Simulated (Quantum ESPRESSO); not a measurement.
LaAs under changes of volume

One of the cells (29.090 Å³/atom); the others are scaled copies at fixed shape and fractional positions:

```
La As
1.0
     0.00000    3.07550    3.07550
     3.07550    0.00000    3.07550
     3.07550    3.07550    0.00000
La As
1 1
Direct
  0.50000 0.50000 0.50000
  0.00000 0.00000 0.00000
```

* Program: Quantum ESPRESSO 7.5
* Functional: PBE
* Potentials or basis: SSSP 1.3 efficiency PBE
* Cutoff: 748 eV
* Density cutoff: 5987 eV
* k mesh: 8 × 8 × 8
* Occupations: fermi-dirac, width 0.05 eV
* Spin: no spin polarisation

```tsv
volume (Å³/atom)	energy over the lowest point (meV/atom)	pressure (GPa)
27.345	46.44	6.5
27.927	25.97	4.7
28.508	?	?
29.090	3.28	1.6
29.672	0.00	0.2
30.254	1.44	-1.0
30.836	7.17	-2.1
```

What does the run at 28.508 Å³/atom give?

Energy over the lowest point 11.76 meV/atom; pressure 3.1 GPa.

Worked out: A Birch-Murnaghan fit of order 3 (a polynomial in V^(-2/3)) to the other rows has its minimum at 29.78 Å³/atom with B0 = V·E''(V) = 65 GPa and B' = 3.8. It gives 11.78 meV/atom at 28.508 Å³/atom, against the run's 11.76, and -dE/dV = 3.1 GPa, against 3.1.

Energies are extrapolated to zero smearing.

Time and hardware: 7 timed runs behind this (PBE single point; inputs of 2 atoms) needed 61 to 83 s of wall time each (median 73 s), on one thread of Intel Xeon Platinum 8559C (Emerald Rapids). Launch command: `OMP_NUM_THREADS=1 pw.x -in pw.in > pw.out`. The hosts were shared with other jobs.
